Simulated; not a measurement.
The cell is COD entry 9008836, as deposited and not checked against the literature; nothing was relaxed. It is an old determination, and later ones may differ.

BeS: DFT, r2SCAN, all-electron LAPW, scalar-relativistic. What sets it apart from a plain run of this crystal: functional r2scan.

Command: `dft run input.yaml --threads 1 --pin off --max-ram 2048MiB --backend cpu --events-out ev --progress --plain --runs-dir out` The run took 4.6 s on 1 thread of Intel(R) Xeon(R) 6975P-C (Granite Rapids) (shared host), peak memory 0.33 GiB.

```yaml
crystal:
  lattice:
    - [0.0, 2.425, 2.425]
    - [2.425, 0.0, 2.425]
    - [2.425, 2.425, 0.0]
  atoms:
    - { symbol: Be, position: [0.0, 0.0, 0.0] }
    - { symbol: S, position: [0.75, 0.75, 0.75] }
kpoints:
  mp_grid: { grid: [9, 9, 9] }
  band_path:
    path:
      - [0.0, 0.0, 0.0]
      - [-0.5, -0.5, 0.0]
      - [-0.375, -0.375, 0.25]
      - [-0.375, 0.0, 0.375]
      - [0.0, 0.0, 0.0]
      - [0.0, 0.0, 0.5]
      - [-0.5, -0.25, 0.25]
      - [-0.5, -0.5, 0.0]
    npoints: 5
scf:
  occupations: { method: fermi_dirac, width: 0.02 }
hamiltonian:
  xc: r2scan
  pseudopotentials: { kind: all_electron, lapw: { basis_error: 0.00025 } }
output:
  forces: true
  stress: true
  eigenvalues: true
```

Output (standing set-up lines are left out):

```
Functional definition: r2SCAN
  parameter k0 = 0.174
  parameter k1 = 0.065
  parameter a1 = 4.9479
  exchange = r2scan_x(k0 = k0, k1 = k1, a1 = a1)
  correlation = r2scan_c
Basis set: ecut = 270.3922694647429 eV, 283 PW (Γ), exchange–correlation at level 3
Functional: x = r2scan, c = r2scan; τ floored in thin density (d = 2e-4 eV/Å³)
iter 1 solved again at ethr=3.03e-3 eV; its pass at ethr=1.00e-1 eV (dr2=5.45e-1 eV) is discarded
SCF iter   1: F=—  HF=-11271.547686 eV  |F-HF|=—  |Δ(HF+E_count)|=         —  Δρ=4.12e-2  dr2=5.46e-1  dr2_τ=7.42e-2  ethr=3.03e-3  ⟨swp⟩=2.0  Hψ=3427  notcnv=0
preconditioner: auto → none  [insulator: Δε(μ)=3.803 eV  Ē_g=13.770 eV  σ=0.020 eV  W_gap=1.00  n_scr=8 (ndim 8)  ℏωp=19.7 eV  f_vac=0.000  D(μ)=0.00/eV (n_scr^D=0)  ε∞_Penn≈3.0]
SCF iter   2: F=—  HF=-11271.541867 eV  |F-HF|=—  |Δ(HF+E_count)|=   5.82e-3  Δρ=1.79e-2  dr2=8.84e-2  dr2_τ=9.58e-4  ethr=3.03e-3  ⟨swp⟩=2.1  Hψ=1346  notcnv=0
iter 3 solved again at ethr=3.28e-5 eV; its pass at ethr=4.91e-4 eV (dr2=5.91e-3 eV) is discarded
SCF iter   3: F=—  HF=-11271.586890 eV  |F-HF|=—  |Δ(HF+E_count)|=   4.50e-2  Δρ=4.08e-3  dr2=5.90e-3  dr2_τ=1.43e-3  ethr=3.28e-5  ⟨swp⟩=2.0  Hψ=2431  notcnv=0
SCF iter   4: F=—  HF=-11271.590071 eV  |F-HF|=—  |Δ(HF+E_count)|=         —  Δρ=1.03e-3  dr2=3.19e-4  dr2_τ=4.59e-6  ethr=3.28e-5  ⟨swp⟩=2.0  Hψ=1345  notcnv=0
the basis was enlarged: its passes take 1.4 MiB over the memory plan, 1 of 1 planned eigensolver slots
SCF iter   5: F=—  HF=-11271.590564 eV  |F-HF|=—  |Δ(HF+E_count)|=   4.93e-4  Δρ=1.09e-4  dr2=4.09e-6  dr2_τ=1.61e-6  ethr=1.77e-6  ⟨swp⟩=3.0  Hψ=1484  notcnv=0
SCF iter   6: F=-11271.590564 eV  HF=-11271.590564 eV  |F-HF|=4.69e-8  |Δ(HF+E_count)|=   2.41e-7  Δρ=7.97e-6  dr2=1.22e-8  dr2_τ=3.76e-8  ethr=2.27e-8  ⟨swp⟩=2.0  Hψ=1204  notcnv=0
SCF 1 converged in 6 iterations: F = -11271.590564 eV  dr2 = 1.22e-8
NSCF: frozen V_eff on 36 k-points
SCF converged after 6 iterations
Free energy (F): -11271.590564 eV
Harris-Foulkes:  -11271.590564 eV  (|F-HF|=4.69e-8)
Internal energy: -11271.590564 eV  (E = F + TS)
E sigma→0 (E₀):  -11271.590564 eV
Fermi energy:    7.684043 eV
--- Per-component energies (eV) ---
  E_band       = -1466.198283
  E_kinetic    = 11317.077849
  E_xc         = -783.397198
  E_electrostatic = -21805.271215  (all electrons and nuclei)
  E_smearing   = -0.000000  (= −TS)
  E_closure    = 0.000000  (closes the sum)
  Σ components = -11271.590564   (vs F -11271.590564, Δ=0.00e0)
  Basis errors (estimates in eV, not in F): energy 2.4e-4 per atom: plane waves 2.3e-4 (2.0e-4 summed), levels above the bands 9.0e-206, relativity 1.9e-8, radial functions 1.1e-5, core shells 2.8e-14; eigenvalues (radial functions only) 7.0e-7; not estimated: angular momenta, meshes, grids; target (lapw.basis_error) 2.5e-4; muffin-tin radii Be 0.964 Å, S 1.136 Å
--- Forces (eV/Å), atoms counted from 1 ---
  atom   1  Be    -0.00000000    -0.00000000    -0.00000000
  atom   2  S      0.00000000    -0.00000000     0.00000000
  max |Σ_I F_I| component: 9.25e-18 eV/Å
--- Stress (GPa, compression-positive) ---
        1.184853      -0.000000      -0.000000
       -0.000000       1.184853       0.000000
       -0.000000       0.000000       1.184853
  P = ⅓ Tr σ = 1.1849 GPa (11.849 kbar)
--- Band table (eV; the first three rows and the last of 35) ---
  k-point 0: bands = ["-202.8859", "-145.5689", "-145.5689", "-145.5689", "-95.5540", "-8.4418", "5.8598", "5.8598", "5.8598", "12.0877", "12.0877", "12.0877", "12.5426"]
  k-point 1: bands = ["-202.8859", "-145.5689", "-145.5689", "-145.5689", "-95.5540", "-8.2947", "4.8647", "5.6969", "5.6969", "12.0966", "12.3889", "12.3889", "13.5418"]
  k-point 2: bands = ["-202.8859", "-145.5689", "-145.5689", "-145.5689", "-95.5540", "-7.8812", "2.9568", "5.3434", "5.3434", "12.0485", "12.9273", "12.9273", "15.4768"]
  k-point 34: bands = ["-202.8859", "-145.5689", "-145.5689", "-145.5689", "-95.5540", "-6.1915", "1.2765", "1.9717", "2.7723", "12.6189", "14.0264", "14.8920", "16.5611"]
```
